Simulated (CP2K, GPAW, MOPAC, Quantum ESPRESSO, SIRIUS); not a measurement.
C: equilibrium volume by level of theory

**What was measured.** The equilibrium volume of C (Fd-3m) is reported as 5.67 Å³/atom at 293.15 K (COD entry, doi:10.1021/ja01156a043). The runs below try to reproduce it.

Symmetry: Fd-3m, No. 227, cubic system. The conventional cell has a = 3.567 Å, b = 3.567 Å, c = 3.567 Å, α = 90.00°, β = 90.00°, γ = 90.00°. Around C (site symmetry -43m) lie 4 C at 1.54 Å.

| rung | level | program and potentials | cutoff (eV) | k mesh | smearing | core time | chip | equilibrium volume (Å³/atom) | miss | notes |
| --- | --- | --- | --- | --- | --- | --- | --- | --- | --- | --- |
| GGA + dispersion | PBE+D3(BJ) | GPAW, GPAW PAW data sets (gpaw-data 1.2.1) | 800 | 10 × 10 × 10 | fermi-dirac 0.05 | - | Intel Xeon 6975P-C Granite Rapids | 5.63 | -0.7 % | - |
| GGA | PBEsol | Quantum ESPRESSO, GBRV 1.5 PBEsol | 612 | 13 × 13 × 13 | fermi-dirac 0.05 | 41 s | Arm Neoverse V1 | 5.62 | -0.9 % | - |
| GGA | PBE | GPAW, PAW data sets generated for this functional | 800 | 10 × 10 × 10 | fermi-dirac 0.05 | - | Intel Xeon Platinum 8488C Sapphire Rapids | 5.70 | +0.5 % | - |
| GGA | PBE | GPAW, SG15 ONCV 1.2 | 1100 | 10 × 10 × 10 | fermi-dirac 0.05 | - | Intel Xeon Platinum 8488C Sapphire Rapids | 5.68 | +0.2 % | - |
| tight binding or semi-empirical | PM7 | MOPAC, the method's own minimal valence basis | - | 1 × 1 × 1 | none | - | Arm Neoverse V2 | 5.67 | +0.0 % | coarse mesh; Γ point of a 4 × 4 × 4 supercell |
| GGA + dispersion | PBE+D4 | GPAW, GPAW PAW data sets (gpaw-data 1.2.1) | 800 | 10 × 10 × 10 | fermi-dirac 0.05 | - | Intel Xeon 6975P-C Granite Rapids | 5.63 | -0.7 % | - |
| GGA | PBEsol | GPAW, PAW data sets generated for this functional | 800 | 13 × 13 × 13 | fermi-dirac 0.05 | - | Arm Neoverse V2 | 5.62 | -0.9 % | - |
| GGA | PBEsol | SIRIUS, PseudoDojo 0.4.1 PBEsol standard (scalar relativistic) | 1127 | 13 × 13 × 13 | fermi-dirac 0.05 | - | Intel Xeon Platinum 8259CL Skylake/Cascade Lake | 5.63 | -0.7 % | - |
| LDA | LDA | CP2K, GTH_POTENTIALS C GTH-PADE-q4; TZVP-MOLOPT-PBE-GTH basis | - | 13 × 13 × 13 | fermi-dirac 0.01 | - | Arm Neoverse V1 | 5.53 | -2.5 % | atomic basis |

Times are single runs on shared hosts, so they are rough; meshes, cutoffs and the tasks' sizes weigh on the time. Task: equation of state. All rows: no spin polarisation. Smearing widths are in eV. Meshes differ between rows, which moves values too. Meshes are those of the run's cell of 2 atoms unless a note names another. Misses use the values as printed. Runs on faulty files, with rough fits or with known faults for this quantity aren't shown. No row holds spin-orbit coupling.

By rung: GGA + dispersion 5.63; GGA 5.62 to 5.70; tight binding or semi-empirical on coarse meshes 5.67; LDA in atomic bases 5.53 (Å³/atom). Measured: 5.67 Å³/atom at 293.15 K (COD entry, doi:10.1021/ja01156a043). Closest, coarse meshes and atomic bases left aside, is PBE with GPAW, SG15 ONCV 1.2 (+0.2 %). The runs are for a static lattice, while measurements hold temperature and zero-point motion.

The volumes follow the treatment of exchange and correlation: LDA gives the smallest cell, PBEsol an intermediate one and PBE the largest. Diamond is held together by directional sp³ σ bonds, whose density is far from uniform. LDA overbinds them, and PBE's gradient corrections favour the more inhomogeneous density of a stretched lattice. PBEsol weakens the gradient dependence of exchange and so gives back part of that expansion. Adding pairwise attraction to PBE also contracts the cell, to 5.63 Å³/atom with either D3(BJ) or D4, though the covalent network still sets the bond length.

PBE's closeness to experiment is probably partly fortuitous. Light atoms and stiff bonds give diamond a marked zero-point expansion, so the proper static target lies below the measured volume. This shifts the balance towards PBEsol and dispersion-corrected PBE. The PM7 match likewise says little about the underlying physics, since its parameters are fitted to reference data. Good volumes alone don't establish equally good elastic constants or cohesive energies.

Quantum ESPRESSO was version 7.5.
